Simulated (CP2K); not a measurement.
TlI: equation of state with PBEsol

The system is TlI.

```
Tl I
1.0
     4.19800    0.00000    0.00000
     0.00000    4.19800    0.00000
     0.00000    0.00000    4.19800
Tl I
1 1
Direct
  0.00000 0.00000 0.00000
  0.50000 0.50000 0.50000
```

```yaml
Program: CP2K 2026.2
Task: equation of state
Functional: PBEsol
Potentials_or_basis: POTENTIAL_UZH Tl GTH-PBE-q13, I GTH-PBE-q7; TZVP-MOLOPT-PBE-GTH basis
Density_cutoff: 6123 eV
k_mesh: 6 × 6 × 6
Occupations: fermi-dirac, width 0.05 eV
Spin: no spin polarisation
SCF_solver: diagonalisation with k points
Quickstep_method: GPW
EPS_DEFAULT: 1.0E-9
EPS_SCF: 1.0E-6
MAX_SCF: 100
SCF_GUESS: ATOMIC
k_points_reduced_by_the_point_group: yes
Mesh_centred_on_Gamma: yes
CHOLESKY: OFF
EPS_EIGVAL: 1.0E-7
MIXING_METHOD: BROYDEN_MIXING
MIXING_ALPHA: 0.4
NBUFFER: 8
NGRIDS: 4
Basis_sets: Tl TZVP-MOLOPT-PBE-GTH-q13, I TZVP-MOLOPT-PBE-GTH-q7
Potentials: Tl GTH-PBE-q13 of POTENTIAL_UZH, I GTH-PBE-q7 of POTENTIAL_UZH
ADDED_MOS: "[10]"
REL_CUTOFF_Ry: 60 Ry
MIXING_BETA_1/bohr: 1.5 1/bohr
CUTOFF_of_the_grids: 450 Ry
```

| Property | Result |
| --- | --- |
| Equilibrium volume | 35.97 Å³/atom |
| Bulk modulus | 23 GPa |
| Pressure derivative of the bulk modulus | 5.3 |

Energy against volume, from the lowest point:
```tsv
volume (Å³/atom)	energy (meV/atom)
34.772	2.89
35.511	0.28
36.251	0.00
36.991	1.78
37.731	5.39
38.471	10.56
39.211	17.13
```

All runs of the series together: 4.6 min on 1 thread of Arm Neoverse N1 (shared host).

Caveat: the potentials were made for another functional, which shifts forces and pressure; the basis of atomic orbitals isn't converged, which shifts pressures, moduli and gaps. Spin-orbit coupling is left out, which matters for the levels of I, Tl.
